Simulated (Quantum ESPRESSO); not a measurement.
An input for Quantum ESPRESSO 7.5 (CsH):

File pw.in:

```
&CONTROL
  calculation = 'scf'
  prefix = 'pwscf'
  outdir = './tmp'
  pseudo_dir = './pseudo'
  tprnfor = .true.
  tstress = .true.
  disk_io = 'low'
/
&SYSTEM
  ibrav = 0
  nat = 4
  ntyp = 2
  ecutwfc = 72
  nbnd = 16
  input_dft = 'rpbe'
  occupations = 'tetrahedra'
/
&ELECTRONS
  conv_thr = 8d-10
  electron_maxstep = 120
  mixing_beta = 0.5
/
ATOMIC_SPECIES
Cs   132.9055 Cs.upf
H      1.0080 H.upf
CELL_PARAMETERS angstrom
   0.0000000000   -3.1880000000   -3.1880000000
  -3.1880000000    0.0000000000   -3.1880000000
   3.1880000000    3.1880000000   -6.3760000000
ATOMIC_POSITIONS crystal
Cs     0.4756016900    0.4548308500    0.5071534600
Cs     0.0243983100    0.0451691500    0.9928465400
H      0.7148513700    0.7897009700    0.7803497500
H      0.2851486300    0.2102990300    0.2196502500
K_POINTS automatic
7 7 4 0 0 0
```

Potentials or basis: PseudoDojo 0.4.1 SR PBE standard.

The run is started by

```sh
$ OMP_NUM_THREADS=1 pw.x -in pw.in > pw.out
```

Q: What does the program do with it?

A: The run stopped without a result. It printed:

pw.out:

```text
This program is part of the open-source Quantum ESPRESSO suite
     for quantum simulation of materials; please cite
         "P. Giannozzi et al., J. Phys.:Condens. Matter 21 395502 (2009);
         "P. Giannozzi et al., J. Phys.:Condens. Matter 29 465901 (2017);
         "P. Giannozzi et al., J. Chem. Phys. 152 154105 (2020);
     in publications or presentations arising from this work. More details at

     Message from routine iosys:
     BEWARE:  force calculation with tetrahedra (not recommanded)
     Message from routine iosys:
     BEWARE: stress calculation with tetrahedra (not recommanded)

     IMPORTANT: XC functional enforced from input :
     Exchange-correlation= RPBE
                           (   1   4  44   4   0   0   0)
     Any further DFT definition will be discarded
     Please, verify this is what you really want

 %%%%%%%%%%%%%%%%%%%%%%%%%%%%%%%%%%%%%%%%%%%%%%%%%%%%%%%%%%%%%%%%%%%%%%%%%%%%%%
     Error in routine tetra_init (62):
     cannot remap grid on k-point list
 %%%%%%%%%%%%%%%%%%%%%%%%%%%%%%%%%%%%%%%%%%%%%%%%%%%%%%%%%%%%%%%%%%%%%%%%%%%%%%

     stopping ...
```

Run time: the Quantum ESPRESSO run behind this (4 atoms in its input) lasted 0.1 s of wall time on one thread of Arm Neoverse N1. The host was shared with other jobs, which can slow a run.
